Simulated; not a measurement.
# Compressing Ga2AsP

The calculation used an electronic-structure code, DFT PBEsol, scalar-relativistic, plane waves, PAW. Settings: 420 eV cutoff, 12×12×12 k-mesh, Gaussian smearing of 0.02 eV, no spin polarisation.

Reference structure (relaxed):

```
Ga P As
1.0
     1.96108    1.13223    6.40863
    -1.96108    1.13223    6.40863
     0.00000   -2.26446    6.40863
Ga P As
2 1 1
Direct
  0.99750 0.99750 0.99750
  0.50258 0.50258 0.50258
  0.62511 0.62511 0.62511
  0.12481 0.12481 0.12481
```

Cell and atoms are relaxed at each pressure within the symmetry of the start, at zero temperature, so transitions that lower the symmetry aren't seen. The k-mesh given is that at zero pressure and may differ at others. a, b and c are the lengths of the cell vectors above. ΔH is E + PV over the energy at zero pressure. Gaps are Kohn–Sham gaps over the whole zone.

| P (GPa) | V (Å³/atom) | V/V0 | a (Å) | b (Å) | c (Å) | ΔH (eV/atom) | gap (eV) |
| --- | --- | --- | --- | --- | --- | --- | --- |
| -2 | 21.95 | 1.028 | 6.860 | 6.860 | 6.860 | -0.270 | 0.76 |
| 0 | 21.34 | 1.000 | 6.797 | 6.797 | 6.797 | 0.000 | 0.96 |
| 2 | 20.82 | 0.976 | 6.742 | 6.742 | 6.742 | 0.263 | 1.11 |
| 5 | 20.15 | 0.944 | 6.668 | 6.668 | 6.668 | 0.647 | 1.16 |
| 10 | 19.24 | 0.902 | 6.567 | 6.567 | 6.567 | 1.261 | 1.05 |
| 20 | 17.90 | 0.839 | 6.412 | 6.412 | 6.412 | 2.418 | 0.87 |
| 40 | 16.13 | 0.756 | 6.193 | 6.193 | 6.193 | 4.533 | 0.55 |

Timing: 13 of the runs behind this (inputs of 4 atoms) took 21 s to 2.7 min of wall time each (median 58 s), on 1 to 4 threads of Intel Xeon 6975P-C (Granite Rapids) or Intel Xeon Platinum 8488C (Sapphire Rapids). For example: PBEsol cell relaxation, 21 s on 4 threads. The hosts were shared, so the times are rough. The program was a development build.
